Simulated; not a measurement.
# AlAs (F-43m): a series of runs, part 2 of 2

Earlier steps stand in the parts before.

## 5. Phonons, LDA

input.yaml reads:

```yaml
crystal:
  lattice:
    - [0.0, 2.8304, 2.8304]
    - [2.8304, 0.0, 2.8304]
    - [2.8304, 2.8304, 0.0]
  atoms:
    - { symbol: As, position: [0.75, 0.75, 0.75] }
    - { symbol: Al, position: [0.0, 0.0, 0.0] }
kpoints:
  mp_grid: { grid: [6, 6, 6] }
scf:
  occupations: { method: fermi_dirac, width: 0.05 }
hamiltonian:
  xc: lda
  pseudopotentials: { kind: all_electron, lapw: { basis_error: 0.001 } }
output: {}
phonons:
  method: fd
  supercell: [1, 1, 1]
```

Potentials or basis: all-electron LAPW, scalar-relativistic.

Run with:

```
$ dft run input.yaml --threads 1 --pin off --max-ram 3072MiB --backend cpu --events-out ev --progress --plain --runs-dir out
```

Output:

```text
Warning: RAYON_NUM_THREADS=1 ignored (pool sized by the plan → 1); use --threads N
LAPW: plane waves up to 8.576 Å⁻¹, error target 1.0e-3 eV per atom; small_component_spin mean_spin; Al in spheres of 1.106 Å, 11 of its electrons in bands, Dirac shells []; As in spheres of 1.271 Å, 23 of its electrons in bands, Dirac shells [] (how accurate: hamiltonian.pseudopotentials.lapw.basis_error, Limitations)
Engine: dft, x86_64-unknown-linux-gnu
Pseudopotentials: kind: all_electron
Pseudopotential: As, LAPW, valence charge 23, lapw/all_electron/scalar/gaussian/As, Koelling and Harmon's equation, gaussian nucleus
Pseudopotential: Al, LAPW, valence charge 11, lapw/all_electron/scalar/gaussian/Al, Koelling and Harmon's equation, gaussian nucleus
Functional definition: SPW92
  exchange = slater_x
  correlation = pw_c
Crystal: 2 atoms, lattice volume = 45.350 Å³
Basis set: ecut = 280.23139689298563 eV, 531 PW (Γ), exchange–correlation at level 2
Bands: 21, of which v1, the nominal top of the filled ones, is band 17 counted from 1 (16 counted from 0)
Symmetry: 24 space group operations
k-points: 16 of 216 (time reversal used)
Non-local potential: As, projectors of the file, none
Non-local potential: Al, projectors of the file, none
Initial density: superposition of atomic densities (chi_scale 0.1, normalization cell, long waves kept (reshape's long-wave potential 0.00 eV rms))
Initial wavefunctions: plane waves of lowest kinetic energy (no species holds an atomic orbital)
Functional: x = slater, c = lda
iter 1 solved again at ethr=2.75e-3 eV; its pass at ethr=1.00e-1 eV (dr2=9.34e-1 eV) is discarded
SCF iter   1: F=—  HF=-68025.770158 eV  |F-HF|=—  |Δ(HF+E_count)|=         —  Δρ=3.71e-2  dr2=9.35e-1  ethr=2.75e-3  ⟨swp⟩=2.0  Hψ=2191  notcnv=0
preconditioner: auto → none  [insulator: Δε(μ)=1.980 eV  Ē_g=10.167 eV  σ=0.050 eV  W_gap=1.00  n_scr=14 (ndim 8)  ℏωp=15.6 eV  f_vac=0.009  D(μ)=0.00/eV (n_scr^D=0)  ε∞_Penn≈3.4]
iter 2 solved again at ethr=1.94e-4 eV; its pass at ethr=2.75e-3 eV (dr2=6.61e-2 eV) is discarded
SCF iter   2: F=—  HF=-68025.496005 eV  |F-HF|=—  |Δ(HF+E_count)|=   2.74e-1  Δρ=1.29e-2  dr2=6.60e-2  ethr=1.94e-4  ⟨swp⟩=2.0  Hψ=1693  notcnv=0
SCF iter   3: F=—  HF=-68025.476365 eV  |F-HF|=—  |Δ(HF+E_count)|=         —  Δρ=4.40e-3  dr2=9.28e-3  ethr=1.94e-4  ⟨swp⟩=2.0  Hψ=979  notcnv=0
the basis was enlarged: its passes take 29.7 KiB over the memory plan, 1 of 1 planned eigensolver slots
SCF iter   4: F=—  HF=-68025.473517 eV  |F-HF|=—  |Δ(HF+E_count)|=   2.85e-3  Δρ=7.50e-4  dr2=1.34e-4  ethr=2.73e-5  ⟨swp⟩=2.0  Hψ=919  notcnv=0
[... 26 lines left out ...]
SCF 3 converged in 5 iterations: F = -68025.472860 eV  dr2 = 1.41e-10
SCF converged after 8 iterations
Free energy (F): -68025.473311 eV
Harris-Foulkes:  -68025.473311 eV  (|F-HF|=4.37e-11)
Internal energy: -68025.473311 eV  (E = F + TS)
E sigma→0 (E₀):  -68025.473311 eV
Entropy (-TS):   -0.000000 eV (-0.000 meV/atom)
Fermi energy:    7.799734 eV
--- Per-component energies (eV) ---
  E_band       = -1857.547080
  E_kinetic    = 69379.177034
  E_xc         = -2680.152027
  E_electrostatic = -134724.498318  (all electrons and nuclei)
  E_smearing   = -0.000000  (= −TS)
  E_closure    = 0.000000  (closes the sum)
  E_atoms      = -68014.968535  (free atoms, spherical and without spin; not in F)
  Σ components = -68025.473311   (vs F -68025.473311, Δ=0.00e0)
  Basis errors (estimates in eV, not in F): energy 4.3e-4 per atom: plane waves 3.9e-4 (2.3e-4 summed), levels above the bands 2.1e-55, relativity 4.2e-9, radial functions 3.7e-5, core shells 5.4e-11; eigenvalues (radial functions only) 4.3e-7; not estimated: angular momenta, meshes, grids; target (lapw.basis_error) 1.0e-3; muffin-tin radii Al 1.106 Å, As 1.271 Å
--- Forces (eV/Å), atoms counted from 1 ---
  atom   1  As     0.00000000     0.00000000    -0.00000000
  atom   2  Al    -0.00000000     0.00000000    -0.00000000
  max |Σ_I F_I| component: 2.43e-17 eV/Å
--- Band table (eV; the first three rows and the last of 16) ---
  k-point 0: bands = ["-175.8807", "-119.7969", "-119.7969", "-119.7969", "-94.9541", "-57.1546", "-57.1546", "-57.1546", "-27.3715", "-27.3715", "-27.3715", "-27.3604", "-27.3604", "-4.7888", "7.1266", "7.1266", "7.1266", "8.9690", "11.3845", "11.3845", "11.3845"]
  k-point 1: bands = ["-175.8807", "-119.7969", "-119.7969", "-119.7969", "-94.9541", "-57.1547", "-57.1546", "-57.1546", "-27.3714", "-27.3713", "-27.3713", "-27.3604", "-27.3604", "-4.5224", "4.9942", "6.8641", "6.8641", "9.8105", "11.8186", "11.8186", "12.2207"]
  k-point 2: bands = ["-175.8807", "-119.7969", "-119.7969", "-119.7969", "-94.9541", "-57.1548", "-57.1546", "-57.1546", "-27.3713", "-27.3708", "-27.3708", "-27.3603", "-27.3603", "-3.8498", "2.6077", "6.4651", "6.4651", "9.3651", "11.9574", "11.9574", "14.4796"]
  k-point 15: bands = ["-175.8807", "-119.7969", "-119.7969", "-119.7969", "-94.9541", "-57.1548", "-57.1547", "-57.1547", "-27.3717", "-27.3703", "-27.3696", "-27.3607", "-27.3597", "-2.8195", "1.9247", "4.1784", "4.4282", "10.2202", "11.1656", "14.1648", "14.8789"]
--- Phonons: 2 displaced members + reference (amplitude 0.01 Å, Σ member SCF iterations 10) ---
  symmetry images taken by strict's conditions (phonons.symmetry_images: auto; settled by no image being taken that strict refuses)
  ASR residual: 8.846e-4 → 0.000e0 eV/Å²; symmetrization residual: 2.974e-5 eV/Å²
  largest component of a force at the reference: 4.2e-17 eV/Å
  ASR residual per site (eV/Å²): 8.85e-4 7.48e-4
  Γ frequencies (cm⁻¹): 0.00 0.00 0.00 351.71 351.71 351.71
  density of states and harmonic sums: on the 19×19×19 q-mesh, interpolated from the force constants of a 1×1×1 supercell (no non-analytic term)
  largest difference from the sums on the solved wave vectors: F 4.34e-1 eV, S 6.92e-4 and C_V 2.58e-4 eV/K
  zero-point energy: 0.086539 eV/cell   skipped modes (ω ≤ 0): 3   left out of the sums: 7.29e-5 of the cell's modes: C_V's classical limit lies that fraction below 3 k_B per atom; for a crystal, a wire or a layer, F and S can be off by more, and a phonons.interpolated_qmesh denser along its periods is the remedy for the sampling
```

Run time: 18 s. Hardware: 1 thread of Intel Xeon Platinum 8488C (Sapphire Rapids), shared host; peak memory 0.36 GiB.

What came out:

| Quantity | Value |
| --- | --- |
| Free energy | -68025.4733 eV |
| Band gap on the k mesh | 1.34 eV, indirect (least direct gap 1.84 eV) |
| Highest phonon frequency at Γ, LO-TO splitting left out | 352 cm⁻¹ |

Phonon frequencies in cm⁻¹ (negative: imaginary):
```csv
q point,frequencies
"(0.000, 0.000, 0.000)",0 0 0 352 352 352
```

## 6. Elastic constants, PBEsol

input.yaml, as its differences from that of step 5:

```diff
@@ -13,7 +13,9 @@
 hamiltonian:
-  xc: lda
+  xc: pbesol
   pseudopotentials: { kind: all_electron, lapw: { basis_error: 0.001 } }
-output: {}
-phonons:
-  method: fd
-  supercell: [1, 1, 1]
+output:
+  forces: true
+  stress: true
+elastic:
+  mode: relaxed_ion
+  stencil: two_point
```

Potentials or basis: all-electron LAPW, scalar-relativistic.

Run with:

```
$ dft run input.yaml --threads 1 --pin off --max-ram 3072MiB --backend cpu --events-out ev --progress --plain --runs-dir out
```

Wall time 61 s (1 thread of Intel Xeon Platinum 8488C (Sapphire Rapids), shared host); peak memory 0.39 GiB.

The run converged. Its results:

- Free energy: -68076.2697 eV
- Pressure: 0.5 GPa
- Band gap on the k mesh: 1.33 eV, indirect (least direct gap 1.96 eV)
- Elastic constants C11, C12, C44: 110, 56, 52 GPa
- Voigt bulk modulus: 74 GPa

Levels at points of the mesh, in eV from the valence-band top:
| k point | band 14 | band 15 | band 16 | band 17 | band 18 | band 19 | band 20 | band 21 |
| --- | --- | --- | --- | --- | --- | --- | --- | --- |
| (0.00, 0.00, 0.00) | -11.89 | 0.00 | 0.00 | 0.00 | 1.96 | 4.27 | 4.27 | 4.27 |
| (0.00, 0.00, -0.50) | -10.47 | -5.60 | -0.82 | -0.82 | 2.08 | 4.64 | 4.64 | 7.58 |
| (0.00, -0.50, -0.50) | -9.92 | -5.44 | -2.18 | -2.18 | 1.33 | 2.22 | 10.28 | 10.28 |

Elastic tensor in Voigt notation (GPa, in the Cartesian axes of the cell as first typed):
```
110  56  56   0   0   0
 56 110  56   0   0   0
 56  56 110   0   0   0
  0   0   0  52   0   0
  0   0   0   0  52   0
  0   0   0   0   0  52
```

## 7. The runs side by side

```csv
task,level,potentials or basis,k mesh,cutoff (eV),smearing,basis error allowed,gap on the mesh (eV),pressure (GPa)
band structure,LDA,"all-electron LAPW, scalar-relativistic",8 × 8 × 8,258,fermi-dirac 0.05 eV,0.001 eV/atom,1.35,-1.2
band structure,revPBE,"all-electron LAPW, scalar-relativistic",8 × 8 × 8,257,fermi-dirac 0.05 eV,0.001 eV/atom,1.50,3.8
Born charges and dielectric tensor,LDA,all-electron PAW datasets made for the crystal,8 × 8 × 8,200,fixed,-,1.35,-
phonons,LDA,"all-electron LAPW, scalar-relativistic",6 × 6 × 6,280,fermi-dirac 0.05 eV,0.001 eV/atom,1.34,-
elastic constants,PBEsol,"all-electron LAPW, scalar-relativistic",6 × 6 × 6,280,fermi-dirac 0.05 eV,0.001 eV/atom,1.33,0.5
```

Alike in all rows: no spin polarisation; cell as given.

Caveats: the program warned that the printed levels may be off, so bands, gaps and densities of states are rough (some runs).

Compare energies only between runs with the same functional and basis.

## 8. Against experiment

Step 4. Measured high-frequency dielectric constant of AlAs: 8.16 (a printed reference work, textbook). This calculation gives 9.36 (+14.7 %).
